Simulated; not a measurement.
# SrBi3: properties at the relaxed cell, part 2 of 2

The task, for SrBi3: relax it again with other functionals.

DFT PBE, scalar-relativistic, plane waves, PAW. Earlier steps stand in the parts before. Steps at another level of theory say so in their titles or inputs.

### 4 The cell under LDA

Contents of input.yaml:

```yaml
crystal:
  lattice:
    - [5.0800428643, 0.0, 0.0]
    - [0.0, 5.0800428643, 0.0]
    - [0.0, 0.0, 5.0800428643]
  atoms:
    - { symbol: Sr, position: [0.0, 0.0, 0.0] }
    - { symbol: Bi, position: [0.5, 0.5, 0.0] }
    - { symbol: Bi, position: [0.5, 0.0, 0.5] }
    - { symbol: Bi, position: [0.0, 0.5, 0.5] }
basis:
  ecutwfc: 420
kpoints:
  mp_grid: { grid: [8, 8, 8] }
hamiltonian:
  xc: lda
scf:
  occupations: { method: gaussian, width: 0.1 }
output:
  forces: true
  stress: true
  eigenvalues: true
relax:
  adjacent_minimum: "off"
  f_tol: 0.005
  max_steps: 50
  cell: { stress_tol: 0.05 }
```

The run is started by

```console
$ dft run input.yaml --threads 2 --pin off --max-ram 5120MiB --backend cpu --events-out ev --progress --plain --runs-dir out
```

Output:

```text
Warning: RAYON_NUM_THREADS=2 ignored (pool sized by the plan → 2); use --threads N
Engine: dft, aarch64-unknown-linux-gnu
Pseudopotentials: kind: paw
Pseudopotential: Sr, paw, valence charge 10, recommended cutoff 420 eV (normal), Sr.paw
Pseudopotential: Bi, paw, valence charge 15, recommended cutoff 420 eV (normal), Bi.paw
Functional definition: SPW92
  exchange = slater_x
  correlation = pw_c
Crystal: 4 atoms, lattice volume = 131.100 Å³
Basis set: ecut = 420 eV, 2553 PW (Γ)
Bands: 33, of which v1, the nominal top of the filled ones, is band 28 counted from 1 (27 counted from 0)
Symmetry: 48 space group operations
Space group: Pm-3m (ITA 221), of the structure as read, at distance tolerance 5.1e-5 Å
k-points: 35 of 512
Non-local potential: Sr, projectors of the file, l = 0: 3, l = 1: 2, l = 2: 2
Non-local potential: Bi, projectors of the file, l = 0: 2, l = 1: 2, l = 2: 2, l = 3: 2
PAW form: soft (Blöchl's): semilocal exchange-correlation on the pseudo side does not see the compensation charge
PAW frozen core: Sr, regenerated for the run's functional, and the local potential with it (the file was generated under x = pbe(κ = 0.804, μ = 0.2195149727645171), c = pbe(β = 0.06672455060314922))
PAW frozen core: Bi, regenerated for the run's functional, and the local potential with it (the file was generated under x = pbe(κ = 0.804, μ = 0.2195149727645171), c = pbe(β = 0.06672455060314922))
PAW one-centre angular grid: Sr, 110 points (default); XC on 64 Gauss nodes
PAW one-centre angular grid: Bi, 590 points (default); XC on 64 Gauss nodes
Initial density: superposition of atomic densities (neutral atoms: chi_scale 0, normalization atom), corrected by the library's trained network
Initial wavefunctions: pseudopotential atomic-orbital guess
Functional: x = slater, c = lda
SCF iter   1: F=—  HF=-39703.847098 eV  |F-HF|=—  |Δ(HF+E_count)|=         —  Δρ=3.59e-3  dr2=1.32e-2  ethr=1.77e-3  ⟨swp⟩=8.3  Hψ=5833  notcnv=0
preconditioner: auto → Kerker (q_TF=auto, 2.361 Å⁻¹)  [metal: Δε(μ)=0.006 eV  Ē_g=18.580 eV  σ=0.100 eV  W_gap=0.03  n_scr=26 (ndim 8)  ℏωp=23.6 eV  f_vac=0.000  D(μ)=3.19/eV (n_scr^D=18)]
SCF iter   2: F=—  HF=-39703.844656 eV  |F-HF|=—  |Δ(HF+E_count)|=   2.44e-3  Δρ=2.06e-3  dr2=4.66e-3  ethr=2.39e-5  ⟨swp⟩=2.3  Hψ=1921  notcnv=0
SCF iter   3: F=—  HF=-39703.843757 eV  |F-HF|=—  |Δ(HF+E_count)|=   8.99e-4  Δρ=3.94e-4  dr2=3.00e-4  ethr=8.48e-6  ⟨swp⟩=2.6  Hψ=1975  notcnv=0
SCF iter   4: F=—  HF=-39703.843684 eV  |F-HF|=—  |Δ(HF+E_count)|=   7.30e-5  Δρ=1.26e-4  dr2=4.99e-5  ethr=5.45e-7  ⟨swp⟩=2.5  Hψ=2025  notcnv=0
SCF iter   5: F=—  HF=-39703.843690 eV  |F-HF|=—  |Δ(HF+E_count)|=   5.86e-6  Δρ=4.00e-5  dr2=2.85e-6  ethr=9.07e-8  ⟨swp⟩=2.0  Hψ=1327  notcnv=0
SCF iter   6: F=—  HF=-39703.843690 eV  |F-HF|=—  |Δ(HF+E_count)|=  5.46e-10  Δρ=1.24e-5  dr2=2.28e-7  ethr=5.18e-9  ⟨swp⟩=2.1  Hψ=1396  notcnv=0
SCF iter   7: F=-39703.843690 eV  HF=-39703.843690 eV  |F-HF|=4.66e-10  |Δ(HF+E_count)|=   1.38e-8  Δρ=2.05e-6  dr2=5.77e-9  ethr=1.82e-10  ⟨swp⟩=8.9  Hψ=5420  notcnv=0
SCF 1 converged in 7 iterations: F = -39703.843690 eV  dr2 = 5.77e-9
relax step   1: F+E_penalty+E_count = -39703.84368968 eV  Δ(F+E_penalty+E_count) = +0.000e0 eV  max|allowed force component| = 1.153e-28 eV/Å  Δτ_max = 0.0000 Å  P = -3.704 GPa  Ω = 131.100 Å³  (7 SCF iters, dr2 threshold 1.00e-7 eV, accepted)
Crystal: 4 atoms, lattice volume = 118.270 Å³
Basis set: ecut = 420 eV, 2325 PW (Γ)
Initial density: handed on by an earlier stage of this run
Initial wavefunctions: those handed on with the density
iter 1 solved again at ethr=1.22e-4 eV; its pass at ethr=3.10e-3 eV (dr2=6.72e-2 eV) is discarded
SCF iter   1: F=—  HF=-39704.001129 eV  |F-HF|=—  |Δ(HF+E_count)|=         —  Δρ=3.67e-3  dr2=7.00e-2  ethr=1.22e-4  ⟨swp⟩=2.0  Hψ=6530  notcnv=0
preconditioner: auto → Kerker (q_TF=auto, 2.401 Å⁻¹)  [metal: Δε(μ)=0.067 eV  Ē_g=18.756 eV  σ=0.100 eV  W_gap=0.33  n_scr=26 (ndim 8)  ℏωp=24.9 eV  f_vac=0.000  D(μ)=2.34/eV (n_scr^D=18)]
SCF iter   2: F=—  HF=-39703.988800 eV  |F-HF|=—  |Δ(HF+E_count)|=   1.23e-2  Δρ=2.50e-3  dr2=3.49e-2  ethr=1.22e-4  ⟨swp⟩=1.0  Hψ=1156  notcnv=0
SCF iter   3: F=—  HF=-39703.976957 eV  |F-HF|=—  |Δ(HF+E_count)|=   1.18e-2  Δρ=5.19e-4  dr2=7.17e-4  ethr=6.34e-5  ⟨swp⟩=2.4  Hψ=1607  notcnv=0
SCF iter   4: F=—  HF=-39703.976801 eV  |F-HF|=—  |Δ(HF+E_count)|=   1.55e-4  Δρ=1.63e-4  dr2=3.90e-5  ethr=1.30e-6  ⟨swp⟩=2.1  Hψ=1378  notcnv=0
SCF iter   5: F=—  HF=-39703.976790 eV  |F-HF|=—  |Δ(HF+E_count)|=   1.07e-5  Δρ=2.48e-5  dr2=5.77e-7  ethr=7.10e-8  ⟨swp⟩=2.8  Hψ=2097  notcnv=0
SCF iter   6: F=-39703.976790 eV  HF=-39703.976791 eV  |F-HF|=1.92e-8  |Δ(HF+E_count)|=   5.28e-8  Δρ=5.36e-6  dr2=4.91e-8  ethr=7.27e-10  ⟨swp⟩=7.8  Hψ=5443  notcnv=0
SCF 2 converged in 6 iterations: F = -39703.976790 eV  dr2 = 4.91e-8
relax step   2: F+E_penalty+E_count = -39703.97679049 eV  Δ(F+E_penalty+E_count) = -1.331e-1 eV  max|allowed force component| = 1.665e-29 eV/Å  Δτ_max = 0.0000 Å  P = +0.860 GPa  Ω = 118.270 Å³  energy of the carried Pulay correction = +1.529e-3 eV  (6 SCF iters, dr2 threshold 4.00e-7 eV, accepted)
Crystal: 4 atoms, lattice volume = 120.492 Å³
Basis set: ecut = 420 eV, 2373 PW (Γ)
iter 1 solved again at ethr=4.14e-6 eV; its pass at ethr=3.10e-3 eV (dr2=2.28e-3 eV) is discarded
SCF iter   1: F=—  HF=-39703.982318 eV  |F-HF|=—  |Δ(HF+E_count)|=         —  Δρ=6.86e-4  dr2=2.45e-3  ethr=4.14e-6  ⟨swp⟩=2.2  Hψ=7086  notcnv=0
preconditioner: auto → Kerker (q_TF=auto, 2.394 Å⁻¹)  [metal: Δε(μ)=0.055 eV  Ē_g=18.805 eV  σ=0.100 eV  W_gap=0.29  n_scr=26 (ndim 8)  ℏωp=24.6 eV  f_vac=0.000  D(μ)=2.85/eV (n_scr^D=18)]
SCF iter   2: F=—  HF=-39703.981884 eV  |F-HF|=—  |Δ(HF+E_count)|=   4.34e-4  Δρ=4.50e-4  dr2=1.14e-3  ethr=4.14e-6  ⟨swp⟩=1.3  Hψ=1169  notcnv=0
SCF iter   3: F=—  HF=-39703.981471 eV  |F-HF|=—  |Δ(HF+E_count)|=   4.13e-4  Δρ=1.08e-4  dr2=5.17e-5  ethr=2.08e-6  ⟨swp⟩=2.0  Hψ=1388  notcnv=0
SCF iter   4: F=—  HF=-39703.981446 eV  |F-HF|=—  |Δ(HF+E_count)|=   2.48e-5  Δρ=3.83e-5  dr2=1.85e-6  ethr=9.40e-8  ⟨swp⟩=2.1  Hψ=1400  notcnv=0
SCF iter   5: F=-39703.981446 eV  HF=-39703.981446 eV  |F-HF|=6.18e-9  |Δ(HF+E_count)|=   1.83e-7  Δρ=6.64e-6  dr2=5.39e-8  ethr=7.27e-10  ⟨swp⟩=7.5  Hψ=5565  notcnv=0
SCF 3 converged in 5 iterations: F = -39703.981446 eV  dr2 = 5.39e-8
relax step   3: F+E_penalty+E_count = -39703.98144606 eV  Δ(F+E_penalty+E_count) = -4.656e-3 eV  max|allowed force component| = 6.508e-30 eV/Å  Δτ_max = 0.0000 Å  P = -0.132 GPa  Ω = 120.492 Å³  energy of the carried Pulay correction = +1.253e-3 eV  (5 SCF iters, dr2 threshold 4.00e-7 eV, accepted)
Crystal: 4 atoms, lattice volume = 120.191 Å³
iter 1 solved again at ethr=6.81e-8 eV; its pass at ethr=3.10e-3 eV (dr2=3.75e-5 eV) is discarded
SCF iter   1: F=—  HF=-39703.981627 eV  |F-HF|=—  |Δ(HF+E_count)|=         —  Δρ=9.30e-5  dr2=4.48e-5  ethr=6.81e-8  ⟨swp⟩=3.0  Hψ=6228  notcnv=0
preconditioner: auto → Kerker (q_TF=auto, 2.395 Å⁻¹)  [metal: Δε(μ)=0.057 eV  Ē_g=18.794 eV  σ=0.100 eV  W_gap=0.30  n_scr=26 (ndim 8)  ℏωp=24.7 eV  f_vac=0.000  D(μ)=2.77/eV (n_scr^D=18)]
SCF iter   2: F=—  HF=-39703.981619 eV  |F-HF|=—  |Δ(HF+E_count)|=   7.99e-6  Δρ=6.17e-5  dr2=2.16e-5  ethr=6.81e-8  ⟨swp⟩=1.3  Hψ=1166  notcnv=0
SCF iter   3: F=—  HF=-39703.981612 eV  |F-HF|=—  |Δ(HF+E_count)|=   7.63e-6  Δρ=1.35e-5  dr2=5.98e-7  ethr=3.92e-8  ⟨swp⟩=2.0  Hψ=1405  notcnv=0
SCF iter   4: F=-39703.981611 eV  HF=-39703.981611 eV  |F-HF|=6.48e-9  |Δ(HF+E_count)|=   1.80e-7  Δρ=4.90e-6  dr2=3.11e-8  ethr=7.98e-11  ⟨swp⟩=5.7  Hψ=5508  notcnv=0
SCF 4 converged in 4 iterations: F = -39703.981611 eV  dr2 = 3.11e-8
relax step   4: F+E_penalty+E_count = -39703.98161143 eV  Δ(F+E_penalty+E_count) = -1.654e-4 eV  max|allowed force component| = 3.251e-29 eV/Å  Δτ_max = 0.0000 Å  P = -0.004 GPa  Ω = 120.191 Å³  energy of the carried Pulay correction = +1.290e-3 eV  (4 SCF iters, dr2 threshold 4.39e-8 eV, accepted)
Initial wavefunctions: pseudopotential atomic-orbital guess (no wavefunctions were taken with the density)
iter 1 solved again at ethr=2.57e-7 eV; its pass at ethr=3.10e-3 eV (dr2=1.41e-4 eV) is discarded
SCF iter   1: F=—  HF=-39703.980258 eV  |F-HF|=—  |Δ(HF+E_count)|=         —  Δρ=9.29e-5  dr2=2.04e-6  ethr=2.57e-7  ⟨swp⟩=3.8  Hψ=9380  notcnv=0
preconditioner: auto → Kerker (q_TF=auto, 2.395 Å⁻¹)  [metal: Δε(μ)=0.057 eV  Ē_g=18.796 eV  σ=0.100 eV  W_gap=0.30  n_scr=26 (ndim 8)  ℏωp=24.7 eV  f_vac=0.000  D(μ)=2.78/eV (n_scr^D=18)]
SCF iter   2: F=—  HF=-39703.980256 eV  |F-HF|=—  |Δ(HF+E_count)|=   2.07e-6  Δρ=4.73e-5  dr2=4.74e-7  ethr=3.71e-9  ⟨swp⟩=2.2  Hψ=2107  notcnv=0
SCF iter   3: F=—  HF=-39703.980256 eV  |F-HF|=—  |Δ(HF+E_count)|=   1.57e-9  Δρ=5.59e-6  dr2=9.84e-9  ethr=8.62e-10  ⟨swp⟩=2.9  Hψ=1984  notcnv=0
SCF iter   4: F=—  HF=-39703.980256 eV  |F-HF|=—  |Δ(HF+E_count)|=  4.29e-10  Δρ=4.96e-7  dr2=4.95e-10  ethr=1.79e-11  ⟨swp⟩=2.0  Hψ=1454  notcnv=0
SCF iter   5: F=—  HF=-39703.980256 eV  |F-HF|=—  |Δ(HF+E_count)|=  2.33e-10  Δρ=1.34e-7  dr2=5.60e-11  ethr=1.00e-12  ⟨swp⟩=7.1  Hψ=5167  notcnv=0
SCF iter   6: F=-39703.980256 eV  HF=-39703.980256 eV  |F-HF|=1.46e-11  |Δ(HF+E_count)|=  1.16e-10  Δρ=2.59e-8  dr2=1.55e-12  ethr=1.00e-12  ⟨swp⟩=4.9  Hψ=3715  notcnv=0
SCF 5 converged in 6 iterations: F = -39703.980256 eV  dr2 = 1.55e-12
relax step   5: F+E_penalty+E_count = -39703.98025622 eV  Δ(F+E_penalty+E_count) = +1.355e-3 eV  max|allowed force component| = 2.730e-29 eV/Å  Δτ_max = 0.0000 Å  P = -0.003 GPa  Ω = 120.191 Å³  stress off target by 3.29e-3 GPa  SCF on the basis re-selected at this cell (its energy is not comparable with the rows above)  (6 SCF iters)
basis re-selected at this cell: Δ(F+E_penalty+E_count) = +1.355e-3 eV, ΔP = +0.000 GPa vs the last step (what re-selecting the basis moved, of the pressure what is left beyond the Pulay correction that the steps carried, after the strain that the cell walked since its last selection, with what the two solves' SCF thresholds leave and, on support functions, any second-order correction that the steps lacked; it is no measure of the basis error at this ecutwfc). This SCF's stress stands 3.29e-3 GPa from its target on what of the cell is left free (relax.cell.stress_tol is 5.00e-2 GPa) and its largest allowed force component is 2.73e-29 eV/Å (relax.f_tol is 5.00e-3 eV/Å): within both
SCF converged after 6 iterations
Free energy (F): -39703.980256 eV
Harris-Foulkes:  -39703.980256 eV  (|F-HF|=1.46e-11)
Internal energy: -39703.966376 eV  (E = F + TS)
E sigma→0 (E₀):  -39703.973316 eV
Entropy (-TS):   -0.013880 eV (-3.470 meV/atom)
Fermi energy:    11.376591 eV
--- Per-component energies (eV) ---
  E_band       = -317.287629
  E_kinetic    = 1160.248167
  E_local      = -4852.555252  (includes V_loc(G=0)·N_el)
  E_nonlocal   = 1894.515909
  E_hartree    = 1494.877261
  E_xc         = -625.884434
  E_vxc        = -599.459839  (∫ρ·V_xc dr)
  E_paw        = -33655.248912  (= ΣΔE_a)
  E_vpaw       = -909.789551  (= ΣTr[D̂ρ^β])
  E_aug_tail   = -0.001580  (compensation charges beyond the density's cutoff)
  E_ewald      = -5120.197016
  E_core_change = 0.279481  (= ΣΔE_core)
  E_smearing   = -0.013880  (= −TS)
  E_closure    = 0.000000  (closes the sum)
  Σ components = -39703.980256   (vs F -39703.980256, Δ=0.00e0)
--- Forces (eV/Å), atoms counted from 1 ---
  atom   1  Sr    -0.00000000    -0.00000000     0.00000000
  atom   2  Bi    -0.00000000    -0.00000000     0.00000000
  atom   3  Bi     0.00000000    -0.00000000    -0.00000000
  atom   4  Bi    -0.00000000    -0.00000000    -0.00000000
  max |Σ_I F_I| component: 4.23e-29 eV/Å
--- Stress (GPa, compression-positive) ---
       -0.003285       0.000000      -0.000000
        0.000000      -0.003285       0.000000
       -0.000000       0.000000      -0.003285
  P = ⅓ Tr σ = -0.0033 GPa (-0.033 kbar)
--- Band table (eV; the first three rows and the last of 35) ---
  k-point 0: bands = ["-23.9932", "-11.3301", "-11.3301", "-11.3301", "-11.3263", "-11.2032", "-11.2032", "-11.1838", "-11.1838", "-11.1689", "-11.1689", "-11.1689", "-11.0903", "-11.0903", "-11.0903", "-11.0662", "-6.1038", "-6.1038", "-6.1038", "-1.5830", "1.8710", "1.8710", "7.8486", "7.8486", "7.8486", "11.8709", "11.8709", "11.8709", "12.9682", "13.5252", "13.5252", "14.1704", "14.1704"]
  k-point 1: bands = ["-23.9930", "-11.3292", "-11.3217", "-11.3216", "-11.3216", "-11.2034", "-11.1988", "-11.1876", "-11.1833", "-11.1698", "-11.1696", "-11.1696", "-11.0996", "-11.0996", "-11.0903", "-11.0705", "-6.1151", "-6.1008", "-6.1008", "-1.4890", "1.6817", "1.8887", "7.9094", "7.9094", "8.0189", "11.2234", "11.5600", "11.5600", "13.1739", "13.4780", "14.1239", "14.1783", "14.1783"]
  k-point 2: bands = ["-23.9926", "-11.3268", "-11.3090", "-11.2973", "-11.2973", "-11.2070", "-11.1951", "-11.1891", "-11.1797", "-11.1721", "-11.1720", "-11.1720", "-11.1254", "-11.1254", "-11.0903", "-11.0824", "-6.1420", "-6.0938", "-6.0938", "-1.2200", "1.2022", "1.9327", "8.0718", "8.0718", "8.4741", "10.3766", "11.0137", "11.0137", "12.4580", "13.7553", "13.7553", "14.1905", "14.2389"]
  k-point 34: bands = ["-23.9907", "-11.2808", "-11.2808", "-11.2808", "-11.2454", "-11.2454", "-11.2454", "-11.2291", "-11.1895", "-11.1895", "-11.1895", "-11.1485", "-11.1485", "-11.0842", "-11.0842", "-11.0842", "-6.1363", "-6.1363", "-6.1363", "0.6773", "0.6773", "0.6773", "6.0725", "7.6012", "7.6012", "7.6012", "12.8988", "15.0316", "15.0316", "15.0316", "15.0530", "15.0530", "15.5000"]
--- Relaxed structure (4 steps of the walk, 4 accepted, 1 SCFs on fresh bases) ---
  F+E_penalty+E_count = -39703.98025622 eV   max|allowed force component| = 2.730e-29 eV/Å   (the final SCF, on the basis selected at the relaxed cell)
  cell:  # Å, volume = 120.1906 Å³
    - [4.935034053295542, -4.0123540508067705e-36, -5.135813185032629e-34]
    - [-4.0123540508067705e-36, 4.935034053295542, 0.0]
    - [-7.7037197775489426e-34, 0.0, 4.935034053295542]
  atoms:
    - { symbol: Sr, position: [-1.6428397650592063e-34, 4.6155504216643183e-35, 7.7008113987094e-36] }
    - { symbol: Bi, position: [0.5, 0.5, -3.3567639430283034e-36] }
    - { symbol: Bi, position: [0.5, -1.5648443675545593e-35, 0.5] }
    - { symbol: Bi, position: [3.79116868859501e-35, 0.5, 0.5] }
```

Run time: 42 s. Hardware: 2 threads of Arm Neoverse N1, shared host; peak memory 0.44 GiB.

Step by step:

```csv
step,energy from step 1 (eV/cell),largest force component (eV/Å),pressure (GPa),volume (Å³)
1,0.0000,0.0000,-3.70,131.10
2,-0.1331,0.0000,0.86,118.27
3,-0.1378,0.0000,-0.13,120.49
4,-0.1379,0.0000,0.00,120.19
5,-0.1366,0.0000,0.00,120.19
```

Step 1 is the start. Step 5 repeats the geometry before it on a plane-wave basis chosen anew for that cell, so its energy need not be comparable with the rows above.

|  | before | after | change |
| --- | --- | --- | --- |
| a (Å) | 5.080 | 4.935 | -2.9 % |
| b (Å) | 5.080 | 4.935 | -2.9 % |
| c (Å) | 5.080 | 4.935 | -2.9 % |
| volume (Å³/atom) | 32.77 | 30.05 | -8.3 % |
| shortest distance (Å) | 3.592 | 3.490 | -2.9 % |
| space group (0.01 Å) | Pm-3m | Pm-3m | same |

The run keeps the 48 symmetry operations of the start, so it could not have lowered the symmetry.

### 5 One structure, several functionals

Lengths are those of the vectors of the cell that was run.

| functional | a (Å) | b (Å) | c (Å) | volume (Å³/atom) | against the listed cell | gap on the mesh (eV) |
| --- | --- | --- | --- | --- | --- | --- |
| PBE | 5.080 | 5.080 | 5.080 | 32.77 | +1.7 % | 0.00 |
| PBEsol | 4.988 | 4.988 | 4.988 | 31.03 | -3.8 % | 0.00 |
| PBE+D3(BJ) | 4.994 | 4.994 | 4.994 | 31.15 | -3.4 % | 0.00 |
| LDA | 4.935 | 4.935 | 4.935 | 30.05 | -6.8 % | 0.00 |

### 6 Reading

What follows sums up all 2 parts.

The volumes rise in the order LDA, PBEsol, PBE+D3(BJ), PBE, over 9.1 %. The runs treat Bi without spin-orbit coupling.
